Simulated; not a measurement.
# Na2S (Fm-3m): a series of runs

The runs below take Na2S through single point, with HSE06 form with a typed share of exact exchange.

Program: an electronic-structure code. These are calculated values, not measurements. Logs are shortened: lines on timing, memory, paths and dates and some standing lists are left out, and cuts for length are marked.

## Step 1: The crystal as given

The structure is cubic, space group Fm-3m (No. 225). Conventional cell: a = 6.547 Å, b = 6.547 Å, c = 6.547 Å, α = 90.00°, β = 90.00°, γ = 90.00°. Around S (site symmetry m-3m) lie 8 Na at 2.83 Å. Na (site symmetry -43m) has 4 S at 2.83 Å as nearest neighbours.

## Step 2: Single point, HSE06 form with a typed share of exact exchange

input.yaml

```yaml
crystal:
  lattice:
    - [0.0, 3.2735, 3.2735]
    - [3.2735, 0.0, 3.2735]
    - [3.2735, 3.2735, 0.0]
  atoms:
    - { symbol: S, position: [0.0, 0.0, 0.0] }
    - { symbol: Na, position: [0.75, 0.75, 0.75] }
    - { symbol: Na, position: [0.25, 0.25, 0.25] }
hamiltonian:
  xc: { exchange: pbe, correlation: pbe, exx: { coeff: 0.05, omega: 0.2 } }
  pseudopotentials: { kind: paw }
kpoints:
  mp_grid: { grid: [4, 4, 4] }
scf:
  occupations: { method: fermi_dirac, width: 0.05 }
output:
  forces: true
  stress: true
  eigenvalues: true
```

Potentials or basis: built-in PAW.

On the command line:

```
$ dft run input.yaml --threads 2 --pin off --max-ram 5632MiB --backend cpu --events-out ev --progress --plain --runs-dir out
```

The program printed:

```text
Warning: output.stress: scf.convergence.dr2_threshold = 1e-7 eV (the SCF's general default) is looser than the 3e-10 eV advised for a printed stress (1e-10 eV for each atom of the cell: 3). What an SCF threshold leaves in a stress goes as its square root, and in the free energy as the threshold itself, and one threshold admits the most on a small cell: of the crystals measured, under no hybrid functional and no lock of the moments, on runs that ended without the residual-converged pass, on stresses that held no estimate of that error, the worst erred by over 100 MPa in a component at 1e-7 eV an atom and by under 5 at 1e-10. Set scf.convergence.dr2_threshold to 3e-10 eV or tighter. The threshold is an SCF's pass mark: one that does not reach it within its budget of iterations ends unconverged, or closes short of it on a stop that the run arms, and scf.convergence.dr2_threshold's page says what that costs each kind of run
Warning: output.stress: scf.exx.energy_threshold = 1e-6 eV is looser than the 3e-8 eV advised for a stress under a hybrid functional (1e-8 eV for each atom of the cell: 3). Every SCF of the exchange loop can meet its threshold on dr2 while the loop round them stops early: no threshold on dr2 bounds what that leaves in the stress. Set scf.exx.energy_threshold to 3e-8 eV or tighter. The threshold is the loop's pass mark: a loop that does not reach it within its budget of cycles ends unconverged, and scf.exx.energy_threshold's page has the law
Warning: RAYON_NUM_THREADS=2 ignored (pool sized by the plan → 2); use --threads N
Engine: dft, aarch64-unknown-linux-gnu
Pseudopotentials: kind: paw
Pseudopotential: S, paw, valence charge 6, recommended cutoff 420 eV (normal), S.paw
Pseudopotential: Na, paw, valence charge 9, recommended cutoff 420 eV (normal), Na.paw
Functional definition: unnamed
  parameter a_1 = 0.05
  parameter omega_1 = 0.2/angstrom
  exchange = pbe_x + (-a_1)*pbe_x_sr(omega_1) + a_1*exact_x_sr(omega_1)
  correlation = pbe_c
Crystal: 3 atoms, lattice volume = 70.156 Å³
Basis set: ecut = 420 eV, 1363 PW (Γ), exchange–correlation on 64×64×64 points (8 copies of the dense FFT grid, shifted against one another)
Bands: 16, of which v1, the nominal top of the filled ones, is band 12 counted from 1 (11 counted from 0)
Symmetry: 48 space group operations
Space group: Fm-3m (ITA 225), of the structure as read, at distance tolerance 4.1e-5 Å
k-points: 8 of 64
Non-local potential: S, projectors of the file, l = 0: 2, l = 1: 2, l = 2: 2
Non-local potential: Na, projectors of the file, l = 0: 3, l = 1: 2, l = 2: 1
PAW form: soft (Blöchl's): semilocal exchange-correlation on the pseudo side does not see the compensation charge
PAW frozen core: S, regenerated for the run's functional, and the local potential with it (the file was generated under x = pbe(κ = 0.804, μ = 0.2195149727645171), c = pbe(β = 0.06672455060314922))
PAW frozen core: Na, regenerated for the run's functional, and the local potential with it (the file was generated under x = pbe(κ = 0.804, μ = 0.2195149727645171), c = pbe(β = 0.06672455060314922))
PAW one-centre angular grid: S, 110 points (default); XC on 64 Gauss nodes
PAW one-centre angular grid: Na, 110 points (default); XC on 96 Gauss nodes
Initial density: superposition of atomic densities (neutral atoms: chi_scale 0, normalization atom), corrected by the library's trained network
Initial wavefunctions: pseudopotential atomic-orbital guess
Functional: x = pbe(κ = 0.804, μ = 0.2195149727645171), c = pbe(β = 0.06672455060314922), warm-up for x = pbe(κ = 0.804, μ = 0.2195149727645171) + 0.05 (exact − pbe) at short range (hse, ω = 0.2 Å⁻¹), c = pbe(β = 0.06672455060314922)
SCF iter   1: F=—  HF=-3878.138350 eV  |F-HF|=—  |Δ(HF+E_count)|=         —  Δρ=7.67e-4  dr2=9.63e-4  ethr=1.77e-3  ⟨swp⟩=10.8  Hψ=566  notcnv=0
preconditioner: auto → none  [insulator: Δε(μ)=2.462 eV  Ē_g=9.537 eV  σ=0.050 eV  W_gap=1.00  n_scr=14 (ndim 8)  ℏωp=12.5 eV  f_vac=0.119  D(μ)=0.00/eV (n_scr^D=0)]
iter 2 solved again at ethr=2.14e-7 eV; its pass at ethr=4.01e-6 eV (dr2=5.14e-5 eV) is discarded
SCF iter   2: F=-3878.138368 eV  HF=-3878.138391 eV  |F-HF|=2.34e-5  |Δ(HF+E_count)|=   4.12e-5  Δρ=2.54e-4  dr2=5.27e-5  ethr=2.14e-7  ⟨swp⟩=2.5  Hψ=575  notcnv=0
SCF 1 stopped early in 2 iterations: F = -3878.138368 eV  dr2 = 5.27e-5
Initial density: handed on by an earlier stage of this run
Initial wavefunctions: those handed on with the density
Functional: x = pbe(κ = 0.804, μ = 0.2195149727645171) + 0.05 (exact − pbe) at short range (hse, ω = 0.2 Å⁻¹), c = pbe(β = 0.06672455060314922)
Exchange kernel: α = 0.0500, screened, ω = 0.2000 Å⁻¹, Wigner–Seitz truncation, v(0) = 1121.5682 eV·Å³, q-mesh 4×4×4, nearest image of the exchange supercell L = 18.52 Å, pair-density grid 18×18×18, without the augmentation charges, whose exchange is taken in its separable form by FFT convolution over the k-point mesh (sized by the pseudopotential files, 27×27×27 at the most), smooth part of the exact exchange by density-matrix convolution
Frozen-core exchange: fock
SCF iter   1: F=—  HF=-3878.331682 eV  |F-HF|=—  |Δ(HF+E_count)|=         —  Δρ=1.12e-3  dr2=6.02e-4  ethr=2.20e-6  ⟨swp⟩=5.0  Hψ=485  notcnv=0
preconditioner: auto → none  [insulator: Δε(μ)=2.679 eV  Ē_g=9.847 eV  σ=0.050 eV  W_gap=1.00  n_scr=14 (ndim 8)  ℏωp=12.5 eV  f_vac=0.119  D(μ)=0.00/eV (n_scr^D=0)]
SCF iter   2: F=—  HF=-3878.331412 eV  |F-HF|=—  |Δ(HF+E_count)|=   2.69e-4  Δρ=2.62e-4  dr2=2.99e-5  ethr=2.20e-6  ⟨swp⟩=3.0  Hψ=307  notcnv=0
SCF iter   3: F=—  HF=-3878.331444 eV  |F-HF|=—  |Δ(HF+E_count)|=   3.16e-5  Δρ=9.88e-5  dr2=6.02e-6  ethr=1.21e-7  ⟨swp⟩=2.8  Hψ=236  notcnv=0
SCF iter   4: F=—  HF=-3878.331444 eV  |F-HF|=—  |Δ(HF+E_count)|=   3.96e-8  Δρ=3.53e-5  dr2=5.89e-7  ethr=2.50e-8  ⟨swp⟩=2.9  Hψ=239  notcnv=0
SCF iter   5: F=-3878.331444 eV  HF=-3878.331444 eV  |F-HF|=2.73e-7  |Δ(HF+E_count)|=   2.55e-7  Δρ=6.21e-6  dr2=6.32e-8  ethr=2.38e-9  ⟨swp⟩=3.4  Hψ=297  notcnv=0
SCF 2 converged in 5 iterations: F = -3878.331444 eV  dr2 = 6.32e-8
hybrid outer 1: dexx = +2.931e-5 eV, tail = 1.20e-7 eV
Exchange kernel: α = 0.0500, screened, ω = 0.2000 Å⁻¹, Wigner–Seitz truncation, v(0) = 1121.5682 eV·Å³, q-mesh 4×4×4, nearest image of the exchange supercell L = 18.52 Å, pair-density grid 18×18×18, without the augmentation charges, whose exchange is taken in its separable form by FFT convolution over the k-point mesh (sized by the pseudopotential files, 27×27×27 at the most), smooth part of the exact exchange by density-matrix convolution
Frozen-core exchange: fock
SCF iter   1: F=—  HF=-3878.331443 eV  |F-HF|=—  |Δ(HF+E_count)|=         —  Δρ=8.91e-6  dr2=7.99e-8  ethr=2.49e-9  ⟨swp⟩=6.1  Hψ=356  notcnv=0
preconditioner: auto → none  [insulator: Δε(μ)=2.673 eV  Ē_g=9.840 eV  σ=0.050 eV  W_gap=1.00  n_scr=14 (ndim 8)  ℏωp=12.5 eV  f_vac=0.119  D(μ)=0.00/eV (n_scr^D=0)]
SCF iter   2: F=-3878.331443 eV  HF=-3878.331443 eV  |F-HF|=2.02e-9  |Δ(HF+E_count)|=   1.78e-8  Δρ=2.29e-6  dr2=4.35e-9  ethr=3.33e-10  ⟨swp⟩=3.0  Hψ=256  notcnv=0
SCF 3 converged in 2 iterations: F = -3878.331443 eV  dr2 = 4.35e-9
  Residual-converged pass: ⟨swp⟩=3.0  Hψ=299  notcnv=0  max |occ|·‖R‖ = 2.3e-6 eV (tolerance 2.4e-6 eV)  dr2=4.33e-9  dr2_onsite=1.45e-10  max |Δocc| = 2.4e-20
hybrid outer 2: dexx = +4.506e-10 eV, tail = 9.02e-9 eV, Δε = 3.09e-4 eV (about 1.54e-4 eV left of the loop's levels)
hybrid SCF converged: 2 outer / 7 inner (+2 warm-up), last move |dexx| = 4.51e-10 eV, tail = 9.02e-9 eV
Stability not checked: this state was not tested for a lower state beside it, because the functional holds exact exchange (a hybrid, or Hartree-Fock), whose exchange loop this test does not read (fock_operator; see scf.lower_state_search)
Free energy (F): -3878.331443 eV
Frozen-core exchange: fock
Harris-Foulkes:  -3878.331443 eV  (|F-HF|=2.02e-9)
Internal energy: -3878.331443 eV  (E = F + TS)
E sigma→0 (E₀):  -3878.331443 eV
Fermi energy:    3.267655 eV
--- Per-component energies (eV) ---
  E_band       = -455.830012
  E_kinetic    = 349.695194
  E_local      = -2823.983780  (includes V_loc(G=0)·N_el)
  E_nonlocal   = 258.729752
  E_hartree    = 1023.355058
  E_xc         = -169.517763
  E_vxc        = -181.836883  (∫ρ·V_xc dr)
  E_exx        = -19.487654  (= α·E_x^exact, valence–valence)
  E_paw        = -1114.137184  (= ΣΔE_a)
  E_vpaw       = -66.169514  (= ΣTr[D̂ρ^β])
  E_aug_tail   = -0.000056  (compensation charges beyond the density's cutoff)
  E_ewald      = -1382.952759
  E_core_change = -0.032251  (= ΣΔE_core)
  E_smearing   = -0.000000  (= −TS)
  E_closure    = 0.000001  (closes the sum)
  Σ components = -3878.331443   (vs F -3878.331443, Δ=0.00e0)
--- Forces (eV/Å), atoms counted from 1 ---
  atom   1  S     -0.00000000     0.00000000    -0.00000000
  atom   2  Na    -0.00000000     0.00000000     0.00000000
  atom   3  Na    -0.00000000     0.00000000    -0.00000000
  max |Σ_I F_I| component: 1.04e-17 eV/Å
--- Stress (GPa, compression-positive) ---
        0.158988      -0.000000       0.000000
       -0.000000       0.158988       0.000000
       -0.000000      -0.000000       0.158988
  P = ⅓ Tr σ = 0.1590 GPa (1.590 kbar)
--- Band table (eV; the first three rows and the last of 8) ---
  k-point 0: bands = ["-49.2364", "-49.2249", "-20.8309", "-20.8309", "-20.8309", "-20.7785", "-20.7785", "-20.7785", "-8.4680", "1.8783", "1.8783", "1.8783", "4.5509", "9.8276", "9.8276", "9.8276"]
  k-point 1: bands = ["-49.2347", "-49.2266", "-20.8259", "-20.8237", "-20.8237", "-20.7896", "-20.7866", "-20.7866", "-8.3477", "0.8723", "1.8085", "1.8085", "5.9104", "9.1416", "9.7447", "9.7447"]
  k-point 2: bands = ["-49.2306", "-49.2306", "-20.8134", "-20.8082", "-20.8065", "-20.8065", "-20.8048", "-20.8048", "-8.2216", "0.2176", "1.7428", "1.7428", "6.8738", "8.5409", "9.2320", "9.2320"]
  k-point 7: bands = ["-49.2306", "-49.2306", "-20.8518", "-20.8467", "-20.8068", "-20.8068", "-20.7686", "-20.7679", "-8.1433", "0.8492", "0.8492", "1.2906", "6.8793", "9.3233", "9.3233", "9.3740"]
```

It took 7.7 s on 2 threads of Arm Neoverse V1, shared host; peak memory 0.74 GiB.

What came out:

- Free energy: -3878.3314 eV
- Pressure: 0.2 GPa
- Band gap on the k mesh: 2.67 eV, direct

Caveat: the PAW data sets come from PBE, with cores solved anew for the run's functional, which leaves a small shift of forces and pressure; the thresholds are loose for stress.

## Step 3: Single point, HSE06 form with a typed share of exact exchange

input.yaml: that of step 2 with these lines changed.

```diff
@@ -10,3 +10,3 @@
 hamiltonian:
-  xc: { exchange: pbe, correlation: pbe, exx: { coeff: 0.05, omega: 0.2 } }
+  xc: { exchange: pbe, correlation: pbe, exx: { coeff: 0.1, omega: 0.2 } }
   pseudopotentials: { kind: paw }
```

Potentials or basis: built-in PAW.

On the command line:

```
$ dft run input.yaml --threads 2 --pin off --max-ram 5632MiB --backend cpu --events-out ev --progress --plain --runs-dir out
```

Run time: 7.7 s. Hardware: 2 threads of Arm Neoverse V1, shared host; peak memory 0.74 GiB.

Results (log left out):

- Free energy: -3878.5278 eV
- Pressure: 0.0 GPa
- Band gap on the k mesh: 2.87 eV, direct

Levels at points of the mesh, in eV from the valence-band top:
| k point | band 10 | band 11 | band 12 | band 13 | band 14 | band 15 |
| --- | --- | --- | --- | --- | --- | --- |
| (0.00, 0.00, 0.00) | 0.00 | 0.00 | 0.00 | 2.87 | 8.19 | 8.19 |
| (0.00, 0.00, -0.50) | -1.68 | -0.14 | -0.14 | 5.22 | 6.89 | 7.58 |
| (0.00, -0.50, -0.50) | -1.51 | -0.48 | -0.48 | 4.22 | 6.45 | 8.98 |

Caveat: the PAW data sets come from PBE, with cores solved anew for the run's functional, which leaves a small shift of forces and pressure; the thresholds are loose for stress.

[end of part 1 of 2]
